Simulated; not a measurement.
**MoSe2 (001): surface energy and levels**

The task, for MoSe2: cut the (001) surface, relax it and get its surface energy and levels.

The COD entry's cell or inner coordinates are ideal or old and differ from later refinements, so a difference from it is no clean test against experiment.

Computed with an electronic-structure code (DFT PBE+D3(BJ), scalar-relativistic, plane waves, PAW, unless a step's input says otherwise).

2 further runs of the same task are left out: 2 set aside as unsound or not needed.

### 1 The structure to begin with

Symmetry: P6_3/mmc, No. 194, hexagonal system. The conventional cell has a = 3.277 Å, b = 3.277 Å, c = 12.732 Å, α = 90.00°, β = 90.00°, γ = 120.00°. Mo (site symmetry -6m2) is surrounded by 6 Se at 2.53 Å. Se (site symmetry 3m) is surrounded by 3 Mo at 2.53 Å.

Structure file:

```
Mo Se
1.0
     3.27670    0.00000    0.00000
    -1.63835    2.83771    0.00000
     0.00000    0.00000   12.73152
Mo Se
2 4
Direct
  0.33333 0.66667 0.25000
  0.66667 0.33333 0.75000
  0.33333 0.66667 0.61849
  0.66667 0.33333 0.11849
  0.33333 0.66667 0.88151
  0.66667 0.33333 0.38151
```

It is the result of an earlier relaxation at this level (volume 19.73 Å³/atom; gap on the mesh: 0.85 eV).

### 2 Band edges and mean potential of the bulk

Input file input.yaml:

```yaml
crystal:
  lattice:
    - [3.2767014324, 0.0, 0.0]
    - [-1.6383507162, 2.8377066811, 0.0]
    - [0.0, 0.0, 12.7315167642]
  atoms:
    - { symbol: Mo, position: [0.3333333333, 0.6666666667, 0.25] }
    - { symbol: Mo, position: [0.6666666667, 0.3333333333, 0.75] }
    - { symbol: Se, position: [0.3333333333, 0.6666666667, 0.6184947759] }
    - { symbol: Se, position: [0.6666666667, 0.3333333333, 0.1184947759] }
    - { symbol: Se, position: [0.3333333333, 0.6666666667, 0.8815052241] }
    - { symbol: Se, position: [0.6666666667, 0.3333333333, 0.3815052241] }
basis:
  ecutwfc: 420
kpoints:
  mp_grid: { grid: [9, 9, 2] }
  band_path: { path: [VBM, CBM], npoints: 2 }
hamiltonian:
  xc: pbe
  dispersion: d3bj
scf:
  occupations: { method: gaussian, width: 0.02 }
output:
  forces: true
  stress: true
  eigenvalues: true
```

Command:

```console
$ dft run input.yaml --threads 1 --pin off --max-ram 2560MiB --backend cpu --events-out ev --progress --plain --runs-dir out
```

Output, cut to the lines that bear on the results:

```text
[...]
SCF converged after 7 iterations
Free energy (F): -31795.173541 eV
[...]
E sigma→0 (E₀):  -31795.173541 eV
Fermi energy:    13.277765 eV
[...]
--- Forces (eV/Å), atoms counted from 1 ---
  atom   1  Mo     0.00000000     0.00000000     0.00000000
  atom   2  Mo    -0.00000000    -0.00000000     0.00000000
  atom   3  Se    -0.00000000     0.00000000     0.00222584
  atom   4  Se    -0.00000000    -0.00000000     0.00222584
  atom   5  Se    -0.00000000     0.00000000    -0.00222584
  atom   6  Se     0.00000000    -0.00000000    -0.00222584
[...]
--- Stress (GPa, compression-positive) ---
        0.017732       0.000000       0.000000
        0.000000       0.017732       0.000000
        0.000000       0.000000      -0.009822
  P = ⅓ Tr σ = 0.0085 GPa (0.085 kbar)
--- Band table (eV; the first three rows and the last of 24) ---
[...]
```

Run time: 27 s. Hardware: 1 thread of Arm Neoverse V2, shared host; peak memory 0.42 GiB.

It gives the reference energy and the valence top over the mean potential, needed to line up the bands later. Its energy with the smearing taken to zero: -5299.1956 eV/atom.

### 3 The (001) slab

Miller indices refer to the conventional cell of the relaxed bulk, P6_3/mmc (No. 194): a = 3.277 Å, b = 3.277 Å, c = 12.732 Å, α = 90.00°, β = 90.00°, γ = 120.00°.

The slab is a (001) slab, 16.1 Å thick as cut, with 15 Å of vacuum; its outer planes are Se (top) and Se (bottom).

The slab as cut. Its planes from the bottom up:

```
plane  atoms per cell  height over the lowest (Å)
    1              Se                        0.00
    2              Mo                        1.67
    3              Se                        3.35
    4              Se                        6.37
    5              Mo                        8.04
    6              Se                        9.71
    7              Se                       12.73
    8              Mo                       14.41
    9              Se                       16.08
```

### 4 Single point on the unrelaxed (001) slab

The cell repeats along c, and a dipole correction in the vacuum removes the field between the copies.

Input file input.yaml:

```yaml
crystal:
  lattice:
    - [3.2767014324, 0.0, 0.0]
    - [-1.6383507162, 2.8377066811, 0.0]
    - [0.0, 0.0, 31.0800386937]
  atoms:
    - { symbol: Se, position: [0.6666666667, 0.3333333333, 0.2413124409] }
    - { symbol: Mo, position: [0.3333333333, 0.6666666667, 0.2951817742] }
    - { symbol: Se, position: [0.6666666667, 0.3333333333, 0.3490511076] }
    - { symbol: Se, position: [0.3333333333, 0.6666666667, 0.4461306667] }
    - { symbol: Mo, position: [0.6666666667, 0.3333333333, 0.5] }
    - { symbol: Se, position: [0.3333333333, 0.6666666667, 0.5538693333] }
    - { symbol: Se, position: [0.6666666667, 0.3333333333, 0.6509488924] }
    - { symbol: Mo, position: [0.3333333333, 0.6666666667, 0.7048182258] }
    - { symbol: Se, position: [0.6666666667, 0.3333333333, 0.7586875591] }
basis:
  ecutwfc: 420
kpoints:
  mp_grid: { grid: [9, 9, 1] }
hamiltonian:
  xc: pbe
  dispersion: d3bj
scf:
  occupations: { method: gaussian, width: 0.05 }
output:
  forces: true
  stress: true
  eigenvalues: true
  write_density: true
  write_potential: true
  elf: true
  volumetric_format: npy
efield:
  axis: 3
  dipole_correction: true
```

Command:

```console
$ dft run input.yaml --threads 1 --pin off --max-ram 2560MiB --backend cpu --events-out ev --progress --plain --runs-dir out
```

Output:

```text
Warning: RAYON_NUM_THREADS=1 ignored (pool sized by the plan → 1); use --threads N
Engine: dft, aarch64-unknown-linux-gnu
Pseudopotentials: kind: paw
Pseudopotential: Se, paw, valence charge 16, recommended cutoff 420 eV (normal), Se.paw
Pseudopotential: Mo, paw, valence charge 14, recommended cutoff 420 eV (normal), Mo.paw
Functional definition: PBE
  parameter kappa = 0.804
  parameter beta = 0.06672455060314922
  exchange = pbe_x(kappa = kappa, mu = beta*pi^2/3)
  correlation = pbe_c(beta = beta)
Crystal: 9 atoms, lattice volume = 288.992 Å³
Basis set: ecut = 420 eV, 5767 PW (Γ), exchange–correlation on 48×48×432 points (8 copies of the dense FFT grid, shifted against one another)
Bands: 83, of which v1, the nominal top of the filled ones, is band 69 counted from 1 (68 counted from 0)
Symmetry: 6 space group operations
k-points: 12 of 81 (time reversal used)
Non-local potential: Se, projectors of the file, l = 0: 2, l = 1: 2, l = 2: 3, l = 3: 1
Non-local potential: Mo, projectors of the file, l = 0: 3, l = 1: 2, l = 2: 2, l = 3: 1
PAW form: soft (Blöchl's): semilocal exchange-correlation on the pseudo side does not see the compensation charge
PAW one-centre angular grid: Se, 590 points (default); XC on 64 Gauss nodes
PAW one-centre angular grid: Mo, 590 points (default); XC on 64 Gauss nodes
Initial density: superposition of atomic densities (neutral atoms: chi_scale 0, normalization atom), corrected by the library's trained network
Initial wavefunctions: pseudopotential atomic-orbital guess
Functional: x = pbe(κ = 0.804, μ = 0.2195149727645171), c = pbe(β = 0.06672455060314922)
SCF iter   1: F=—  HF=-47692.418386 eV  |F-HF|=—  |Δ(HF+E_count)|=         —  Δρ=4.31e-3  dr2=2.08e-1  ethr=1.77e-3  p=0.000 e·Å  D=9.88e-14 V/Å  ΔV_dip=-0.00 eV  dr2_dipole=4.46e-11  V_vac-E_F(+/−)=4.09/4.09 eV  ⟨swp⟩=7.8  Hψ=3827  notcnv=0  defer=2
efield: sawtooth ramp at fractional position 0.9500 (placed from the atoms, in the widest stretch of the axis that holds none; the zero of the levels goes with the place), width 0.1000; the density the first Hamiltonian is built on has a dipole p = 0.000 e·Å; the dipole correction subtracts the counter field D = 9.88e-14 V/Å, which shifts the + side's vacuum level by -0.00 eV against the − side's; the planar-averaged density in the ramp window peaks in size at 4.0e-5 e/Å³
preconditioner: auto → Resta (q_TF=auto, 2.412 Å⁻¹)  ε∞=4.8  [insulator: Δε(μ)=0.971 eV  Ē_g=8.261 eV  σ=0.050 eV  W_gap=1.00  n_scr=76 (ndim 8)  ℏωp=16.1 eV  f_vac=0.390  D(μ)=0.00/eV (n_scr^D=0)  ε∞_Penn≈4.8  vacuum switching on, ρ_ref=4.9e-3 e/Å³]
SCF iter   2: F=—  HF=-47692.417581 eV  |F-HF|=—  |Δ(HF+E_count)|=   8.05e-4  Δρ=2.77e-3  dr2=6.39e-2  ethr=1.51e-4  p=-0.000 e·Å  D=-8.88e-7 V/Å  ΔV_dip=0.00 eV  dr2_dipole=5.76e-8  V_vac-E_F(+/−)=4.52/4.52 eV  ⟨swp⟩=2.2  Hψ=1548  notcnv=0  defer=65
SCF iter   3: F=—  HF=-47692.414784 eV  |F-HF|=—  |Δ(HF+E_count)|=   2.80e-3  Δρ=1.72e-3  dr2=2.87e-3  ethr=4.63e-5  p=-0.000 e·Å  D=-1.72e-5 V/Å  ΔV_dip=0.00 eV  dr2_dipole=5.28e-9  V_vac-E_F(+/−)=4.38/4.38 eV  ⟨swp⟩=2.0  Hψ=1209  notcnv=0  defer=65
SCF iter   4: F=—  HF=-47692.418838 eV  |F-HF|=—  |Δ(HF+E_count)|=   4.05e-3  Δρ=4.63e-4  dr2=1.48e-3  ethr=2.08e-6  p=0.000 e·Å  D=1.50e-5 V/Å  ΔV_dip=-0.00 eV  dr2_dipole=2.58e-8  V_vac-E_F(+/−)=4.44/4.44 eV  ⟨swp⟩=3.6  Hψ=1814  notcnv=0  defer=65
SCF iter   5: F=—  HF=-47692.418740 eV  |F-HF|=—  |Δ(HF+E_count)|=   9.79e-5  Δρ=9.40e-5  dr2=7.05e-5  ethr=1.08e-6  p=0.000 e·Å  D=1.92e-6 V/Å  ΔV_dip=-0.00 eV  dr2_dipole=6.46e-12  V_vac-E_F(+/−)=4.44/4.44 eV  ⟨swp⟩=2.0  Hψ=1145  notcnv=0  defer=65
SCF iter   6: F=—  HF=-47692.418740 eV  |F-HF|=—  |Δ(HF+E_count)|=   3.84e-7  Δρ=5.16e-5  dr2=5.97e-6  ethr=5.11e-8  p=0.000 e·Å  D=2.50e-6 V/Å  ΔV_dip=-0.00 eV  dr2_dipole=3.67e-10  V_vac-E_F(+/−)=4.44/4.44 eV  ⟨swp⟩=2.3  Hψ=1406  notcnv=0  defer=66
SCF iter   7: F=—  HF=-47692.418742 eV  |F-HF|=—  |Δ(HF+E_count)|=   1.84e-6  Δρ=2.62e-5  dr2=4.62e-6  ethr=4.33e-9  p=-0.000 e·Å  D=-1.64e-6 V/Å  ΔV_dip=0.00 eV  dr2_dipole=4.47e-10  V_vac-E_F(+/−)=4.44/4.44 eV  ⟨swp⟩=2.1  Hψ=1315  notcnv=0  defer=66
SCF iter   8: F=—  HF=-47692.418741 eV  |F-HF|=—  |Δ(HF+E_count)|=   5.00e-7  Δρ=1.09e-5  dr2=9.13e-7  ethr=3.35e-9  p=-0.000 e·Å  D=-4.34e-7 V/Å  ΔV_dip=0.00 eV  dr2_dipole=4.00e-12  V_vac-E_F(+/−)=4.44/4.44 eV  ⟨swp⟩=2.0  Hψ=1178  notcnv=0  defer=66
SCF iter   9: F=-47692.418741 eV  HF=-47692.418741 eV  |F-HF|=2.34e-8  |Δ(HF+E_count)|=   1.48e-8  Δρ=2.74e-6  dr2=3.81e-8  ethr=7.25e-11  p=-0.000 e·Å  D=-8.77e-8 V/Å  ΔV_dip=0.00 eV  dr2_dipole=9.41e-13  V_vac-E_F(+/−)=4.44/4.44 eV  ⟨swp⟩=17.2  Hψ=8198  notcnv=0
SCF 1 converged in 9 iterations: F = -47692.418741 eV  dr2 = 3.81e-8
WARN: The output density's exchange-correlation potential varies sharply where the density is thin. Do not read a vacuum level from v_tot or v_xc, or from such a field of the output density. On a cell that repeats whose density bears no net charge and no dipole along the vacuum's axis use v_es (v_loc + v_h of the components); under efield.dipole_correction with no amplitude use v_es + v_field, which holds any external_charges[].barrier, or the levels of the report's work_function block, which leave it out; under a non-zero efield.amplitude the vacuum is tilted and has no level; on a cell that repeats and bears such a dipole with no correction it is tilted too, and efield.dipole_correction with no amplitude gives each side of its ramp a level where efield: is served; in a cell that repeats whose density bears a net charge (total_charge, or a fill off its count) it is curved and has none; of a slab under crystal.periodic whose density bears no net charge use v_es, which has a level on each side, short of where the two are joined; of another it falls or rises all the way out and has none; of a slab beside external_charges read slab_vacuum_level instead, which it has where they leave it neutral. The grid or the basis barely resolves most such structure, and the values can differ between equally converged runs; as a rule a tighter scf.convergence.dr2_threshold does not remove it. Where the density itself ripples (under the LDA too) a higher basis.ecutwfc lessens it. The files hold the spikes' plane waves up to the density's cutoff. Files: v_tot_of_output_density and the like, and their columns of v_z.tsv (output.write_potential); v_xc_of_output_density and the like, and their columns of v_comp_z.tsv (output.write_potential_components). Measured: with its Gaussian average of σ = 0.25 Å subtracted twice, the exchange-correlation potential is over 0.1 eV at 6 of the grid points where the equally averaged density (valence and model cores) is under 1e-3 e/Å³, and 0.113 eV at the most among them, at an averaged density of 5.9e-9 e/Å³. The input density's (outcome.potential() and, of a run that writes arrays, v_tot and v_xc) is over 0.1 eV, so measured, at 10 points of its own thin density, 0.119 eV at the most. See output.write_potential in the manual, Limitations
SCF converged after 9 iterations
Free energy (F): -47692.418741 eV
Harris-Foulkes:  -47692.418741 eV  (|F-HF|=2.34e-8)
Internal energy: -47692.418741 eV  (E = F + TS)
E sigma→0 (E₀):  -47692.418741 eV
Fermi energy:    6.456640 eV
Dipole field:    D = -0.000001 V/Å  (p = -0.000002 e·Å, saw-weighted, corrected)
Work function:   Φ+ = 4.4423 eV   Φ− = 4.4423 eV
Levels:          The Fermi level and band energies are counted from a zero that moves with the ramp; work functions are not
--- Per-component energies (eV) ---
  E_band       = -3331.064418
  E_kinetic    = 2040.566036
  E_local      = -169602.020205  (includes V_loc(G=0)·N_el)
  E_nonlocal   = -3143.702356
  E_hartree    = 83887.437808
  E_xc         = -1179.522405
  E_vxc        = -1281.345014  (∫ρ·V_xc dr)
  E_paw        = -21072.453362  (= ΣΔE_a)
  E_vpaw       = 880.546885  (= ΣTr[D̂ρ^β])
  E_aug_tail   = -0.003438  (compensation charges beyond the density's cutoff)
  E_efield     = 0.000000  (sawtooth field / dipole correction)
  E_vefield    = 0.000000  (∫n·V_field dr)
  E_ewald      = 61381.188191
  E_disp       = -3.909010  (pairwise vdW)
  E_smearing   = -0.000000  (= −TS)
  E_closure    = 0.000000  (closes the sum)
  Σ components = -47692.418741   (vs F -47692.418741, Δ=0.00e0)
--- Forces (eV/Å), atoms counted from 1 ---
  atom   1  Se     0.00000000    -0.00000000    -0.02733486
  atom   2  Mo    -0.00000000     0.00000000     0.00374899
  atom   3  Se    -0.00000000    -0.00000000     0.01873786
  atom   4  Se     0.00000000     0.00000000     0.00254189
  atom   5  Mo     0.00000000    -0.00000000     0.00000176
  atom   6  Se     0.00000000     0.00000000    -0.00254254
  atom   7  Se     0.00000000    -0.00000000    -0.01873887
  atom   8  Mo    -0.00000000     0.00000000    -0.00374920
  atom   9  Se     0.00000000    -0.00000000     0.02733617
  max |Σ_I F_I| component: 1.21e-6 eV/Å
--- Stress (GPa, compression-positive) ---
        0.119706       0.000000      -0.000000
        0.000000       0.119706      -0.000000
       -0.000000       0.000000       0.099230
  P = ⅓ Tr σ = 0.1129 GPa (1.129 kbar)
--- Band table (eV; the first three rows and the last of 12) ---
  k-point 0: bands = ["-55.1860", "-55.1838", "-55.1838", "-41.8010", "-41.8010", "-41.8007", "-41.8007", "-41.7932", "-41.7932", "-41.7932", "-41.7932", "-41.7749", "-41.7749", "-41.7749", "-41.7749", "-41.7657", "-41.7657", "-41.7648", "-41.7648", "-41.7578", "-41.7578", "-41.7578", "-41.7578", "-41.7520", "-41.7500", "-41.7436", "-41.7436", "-41.7328", "-41.7328", "-41.7328", "-41.7328", "-41.7163", "-41.7163", "-29.3537", "-29.3520", "-29.3520", "-29.1513", "-29.1513", "-29.1478", "-29.1478", "-29.1478", "-29.1478", "-8.8771", "-8.7419", "-8.6044", "-7.9067", "-7.6941", "-7.5321", "-0.4217", "0.0170", "0.5096", "2.8108", "3.4982", "3.4982", "3.5131", "3.5131", "3.5169", "3.5169", "3.6230", "4.4855", "4.4855", "4.5142", "4.5142", "4.5307", "4.5307", "4.5381", "5.0221", "5.7213", "5.9480", "8.4870", "8.4870", "8.5206", "8.5206", "8.5640", "8.5640", "8.6869", "8.6869", "8.7832", "8.7832", "8.8502", "8.8502", "10.3416", "10.4512"]
  k-point 1: bands = ["-55.1830", "-55.1808", "-55.1808", "-41.8009", "-41.8007", "-41.8005", "-41.8002", "-41.7932", "-41.7932", "-41.7926", "-41.7926", "-41.7748", "-41.7748", "-41.7743", "-41.7743", "-41.7658", "-41.7658", "-41.7651", "-41.7648", "-41.7579", "-41.7579", "-41.7578", "-41.7578", "-41.7518", "-41.7497", "-41.7434", "-41.7434", "-41.7330", "-41.7330", "-41.7329", "-41.7329", "-41.7160", "-41.7160", "-29.3465", "-29.3448", "-29.3448", "-29.1842", "-29.1807", "-29.1807", "-29.1588", "-29.1552", "-29.1552", "-8.7035", "-8.5707", "-8.4341", "-7.8011", "-7.5971", "-7.4438", "-0.2147", "0.2163", "0.7121", "2.5949", "3.0531", "3.0808", "3.0925", "3.2557", "3.6651", "3.6849", "3.6935", "3.7196", "4.2080", "4.2419", "4.2623", "4.5030", "4.5779", "4.8889", "5.0429", "5.5823", "5.6744", "8.0978", "8.1203", "8.1367", "8.1393", "8.2690", "8.3097", "8.3823", "8.4871", "8.6055", "8.7362", "8.8100", "8.8447", "10.6273", "10.7502"]
  k-point 2: bands = ["-55.1756", "-55.1734", "-55.1734", "-41.8009", "-41.8007", "-41.7991", "-41.7988", "-41.7931", "-41.7931", "-41.7913", "-41.7913", "-41.7748", "-41.7748", "-41.7730", "-41.7730", "-41.7660", "-41.7659", "-41.7658", "-41.7650", "-41.7583", "-41.7583", "-41.7580", "-41.7580", "-41.7511", "-41.7490", "-41.7427", "-41.7427", "-41.7334", "-41.7334", "-41.7330", "-41.7330", "-41.7153", "-41.7153", "-29.3283", "-29.3266", "-29.3266", "-29.2667", "-29.2631", "-29.2631", "-29.1776", "-29.1741", "-29.1741", "-8.2224", "-8.0992", "-7.9676", "-7.5087", "-7.3317", "-7.2045", "0.2789", "0.6619", "1.1329", "2.0211", "2.0562", "2.1919", "2.2029", "2.5303", "2.7131", "3.6357", "3.6775", "3.7081", "4.1011", "4.1189", "4.1387", "4.1595", "4.3101", "4.6335", "4.8355", "4.9517", "4.9526", "7.2978", "7.5098", "7.7851", "7.8884", "7.9792", "8.0091", "8.1215", "8.3142", "8.5580", "9.1045", "9.2409", "9.3428", "11.2873", "11.3995"]
  k-point 11: bands = ["-55.1577", "-55.1555", "-55.1555", "-41.7989", "-41.7981", "-41.7979", "-41.7978", "-41.7907", "-41.7907", "-41.7903", "-41.7903", "-41.7723", "-41.7723", "-41.7720", "-41.7720", "-41.7674", "-41.7667", "-41.7660", "-41.7653", "-41.7592", "-41.7592", "-41.7585", "-41.7585", "-41.7497", "-41.7474", "-41.7412", "-41.7412", "-41.7343", "-41.7343", "-41.7336", "-41.7336", "-41.7138", "-41.7138", "-29.3598", "-29.3562", "-29.3562", "-29.3256", "-29.3220", "-29.3220", "-29.2843", "-29.2827", "-29.2827", "-6.6177", "-6.5980", "-6.5979", "-6.5581", "-6.5240", "-6.5239", "0.3743", "0.4721", "0.5609", "0.8895", "0.9375", "0.9655", "1.4171", "1.5672", "1.6809", "1.9294", "1.9960", "2.2178", "2.4292", "2.6326", "2.7679", "3.4038", "3.5146", "3.5415", "5.5121", "5.6008", "5.6869", "7.1828", "7.1874", "7.1907", "7.6949", "8.1124", "8.5362", "8.6878", "8.7099", "8.7439", "9.9886", "10.0283", "10.0866", "11.6646", "12.2932"]
```

Run time: 36 s. Hardware: 1 thread of Arm Neoverse V2, shared host; peak memory 0.58 GiB.

This gives gap on the mesh 1.02 eV; ionisation potential 4.95 eV; electron affinity 3.93 eV.

Density in a lattice plane of the grid's cell (edges 3.28 and 31.08 Å, at 0.333 of the third edge), which holds Se and Mo.

Ten even steps from ' ' (0.00 e/Å³) to '@' (35.52 e/Å³):
```
            
            
            
            
        ++  
            
      ..@@..
            
            
      ......
            
            
      ..@@..
            
        ++  
            
            
            
            
            
```
Columns run along the first of these edges and rows up along the second, over one cell in 6 and 20 even steps from the bottom left corner. Atoms in the plane (fractional): Se at (0.67, 0.24), Se at (0.67, 0.35), Mo at (0.67, 0.50), Se at (0.67, 0.65), Se at (0.67, 0.76).

ELF in the same plane.

Ten even steps from '0' (0.00) to '9' (0.88):
```
000000
000000
000000
404999
727727
242222
727717
010131
777424
232838
777424
010131
727717
242222
727727
404999
000000
000000
000000
000000
```
Columns run along the first of these edges and rows up along the second, over one cell in 6 and 20 even steps from the bottom left corner. Atoms in the plane (fractional): Se at (0.67, 0.24), Se at (0.67, 0.35), Mo at (0.67, 0.50), Se at (0.67, 0.65), Se at (0.67, 0.76).

Both are smooth fields of the valence electrons: close to the nuclei they are not physical.

Maxima of ELF outside the ion cores: 0.90 beside Se, off the lines to its neighbours, 0.9 Å from Se; 0.79 on the Se–Mo line, 0.8 Å from Se.

(Part 1 of 2 ends here.)
